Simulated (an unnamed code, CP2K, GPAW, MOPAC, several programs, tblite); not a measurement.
## BaMg2Sb2 (P-3m1) from semi-empirical methods to plane-wave DFT

BaMg2Sb2 (started from an entry of an open crystallographic database), relaxed with r2SCAN in the unnamed code, was computed with several methods. It is trigonal, P-3m1 (No. 164); conventional cell a = 4.790 Å, c = 8.191 Å, 32.56 Å³ an atom. Around Ba lie 6 Sb at 3.54 Å; around Mg lie 4 Sb at 2.90 Å; around Sb lie 4 Mg at 2.90 Å and 3 Ba at 3.54 Å. The values are computed, spin-unpolarised, and not measurements.

```
Ba Mg Sb
1.0
     4.79042    0.00000    0.00000
    -2.39521    4.14863    0.00000
     0.00000    0.00000    8.19131
Ba Mg Sb
1 2 2
Direct
  0.00000 0.00000 0.00000
  0.33333 0.66667 0.62311
  0.66667 0.33333 0.37689
  0.33333 0.66667 0.26924
  0.66667 0.33333 0.73076
```

Gaps and times are for a single point on this cell; volume and bulk modulus come from each method's own relaxation or energy curve at fixed shape, which is too stiff where a cell has free coordinates or axes. Times are rough, from shared hosts (Arm Neoverse V1), and each method has its own mesh and cell size. A double dagger marks a value from a curve with shape and coordinates held. PM7 (MOPAC): levels, charges or heat of formation failed a check of plausibility, so no values are given. PM7 (MOPAC), GFN2-xTB (tblite) treat a cluster of cells at its zone centre, which samples few k points: where these miss a band edge, the gap comes out too large for that reason alone. Gaps from k meshes are read at a limited set of points (mesh, symmetry points, PBE's band edges), so each method's own least gap may be somewhat smaller. xTB and the PM methods were fitted mostly to molecules, and can miss a solid's gap by electronvolts. Minimal bases can be far off for gaps. GLLB-SC's gap includes the derivative discontinuity. d marks a direct gap, i an indirect one (no mark: not told apart), a dash a value that wasn't computed or didn't pass its checks.

```
                          method              kind  gap (eV)  own volume (Å³/atom)  bulk modulus (GPa)  atoms computed  processor time
light PBE (260 eV, its own mesh)  light plane-wave    0.84 i                     –                   –               5           2.2 s
               GFN2-xTB (tblite)     tight binding      3.51                     –                   –              20               –
                     PM7 (MOPAC)    semi-empirical         –                     –                   –              20               –
                             PBE         semilocal    0.88 i                 32.86                 37‡               5            11 s
                          r2SCAN         semilocal    1.20 i                 32.56                 41‡               5            22 s
                  PBE/SZV (CP2K)       small basis    0.09 i                     –                   –               5               –
                 PBE/DZVP (CP2K)       small basis    1.00 i                     –                   –               5               –
                  GLLB-SC (GPAW)   model potential      1.82                     –                   –               5               –
```

Against r2SCAN (1.20 eV) the nearest gap at the points sampled is that of PBE/DZVP (CP2K) (-0.20 eV) and the farthest that of GFN2-xTB (tblite) (+2.31 eV). r2SCAN is only a yardstick of convenience: semilocal gaps usually lie below measured ones, which GLLB-SC and hybrids aim to mend.

Runs without a result: GFN1-xTB (tblite) (single point), PM6 (MOPAC) (single point).

No spin-orbit coupling is included; it can move band edges with weight on the heavy atoms by tenths of an eV.
